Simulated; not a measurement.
BaSi2: energy from the work of forces and stress

```xyz
3
Lattice="4.0470 0.0000 0.0000 -2.0235 3.5048 0.0000 0.0000 0.0000 5.3300" Properties=species:S:1:pos:R:3 pbc="T T T"
Ba    0.0000    0.0000    0.0000
Si    0.0000    2.3365    2.3026
Si    2.0235    1.1683    3.0274
```

Level of theory: DFT PBE, scalar-relativistic, plane waves, PAW.

Cutoff 420 eV; k points 12×12×8 on the computed 3-atom cell (Γ-centred); Gaussian smearing, width 0.10 eV; no spin polarisation.

At the start the stress (GPa, compression positive, xx yy zz yz xz xy) is 0.93 0.93 0.71 0.00 0.00 0.00 and the forces (eV/Å) are Ba1 (0.00, 0.00, 0.00); Si2 (0.00, 0.00, 0.14); Si3 (0.00, 0.00, -0.14). Each variant moves atoms by u and then strains the cell by ε, so an atom ends at (r + u)(1 + ε); shears are tensor components, each standing twice in ε. The starting volume is 75.60 Å³.

Variant 1: strain (xx yy zz yz xz xy, %) 1.66 1.66 -7.34 0.00 0.00 0.00, moves (Å) Si2 (0.000, 0.000, -0.306); Si3 (0.000, 0.000, 0.306). There the stress is 6.26 6.26 5.23 0.00 0.00 0.00 GPa and the forces (eV/Å) are Ba1 (0.00, 0.00, 0.00); Si2 (0.00, 0.00, 2.98); Si3 (0.00, 0.00, -2.98).

Variant 2: strain (xx yy zz yz xz xy, %) -4.00 -1.90 -0.11 -1.65 -0.88 0.65, moves (Å) Ba1 (0.067, 0.155, 0.051); Si2 (-0.115, -0.123, -0.067); Si3 (0.047, -0.032, 0.015). There the stress is 7.82 6.94 5.35 1.70 -0.75 0.34 GPa and the forces (eV/Å) are Ba1 (-0.18, -0.90, -0.66); Si2 (1.57, 1.48, 0.73); Si3 (-1.39, -0.58, -0.06).

Variant 3: strain (xx yy zz yz xz xy, %) -0.87 -0.87 5.13 0.00 0.00 0.00, moves (Å) Si2 (0.000, 0.000, -0.184); Si3 (0.000, 0.000, 0.184). There the stress is 2.22 2.22 -3.42 0.00 0.00 0.00 GPa and the forces (eV/Å) are Ba1 (0.00, 0.00, 0.00); Si2 (0.00, 0.00, 1.96); Si3 (0.00, 0.00, -1.96).

Variant 4: strain (xx yy zz yz xz xy, %) -0.68 -0.68 8.32 0.00 0.00 0.00, moves (Å) Si2 (0.000, 0.000, 0.037); Si3 (0.000, 0.000, -0.037). There the stress is 0.02 0.02 -5.08 0.00 0.00 0.00 GPa and the forces (eV/Å) are Ba1 (0.00, 0.00, 0.00); Si2 (0.00, 0.00, -0.26); Si3 (0.00, 0.00, 0.26).

**Question.** Estimate each change of free energy from forces and stresses by the trapezoid rule along the path (r + tu)(1 + tε), t from 0 to 1, and compare with the computed change.

**Answer.** The derivative of the energy along the path is −F·u(1 + tε) for the atoms and −V σ(1 + tε)⁻¹ : ε for the cell, with F, σ and V taken at t (σ positive in compression; 1 eV/Å³ = 160.2 GPa). Averaging t = 0 and t = 1 gives, in meV per atom:
```csv
variant,work on atoms,work on cell,sum,computed
1,295.5,17.5,313.0,314.3
2,105.8,42.1,148.0,139.1
3,134.2,15.1,149.4,125.8
4,1.8,29.2,31.0,33.8
```

The rule is exact for a quadratic energy surface and overshoots a term ct³ by c/2, so the difference between the last two columns measures the net anharmonic part along the path (terms of opposite sign can cancel, and the finite basis adds a little): 0 to 19 % here. The largest difference belongs to a path far outside the harmonic range.

Timing: 5 timed runs behind this (PBE single point; inputs of 3 atoms) took 6.1 to 66 s of wall time each (median 9.9 s), on one thread (processor not recorded). The program was a development build.
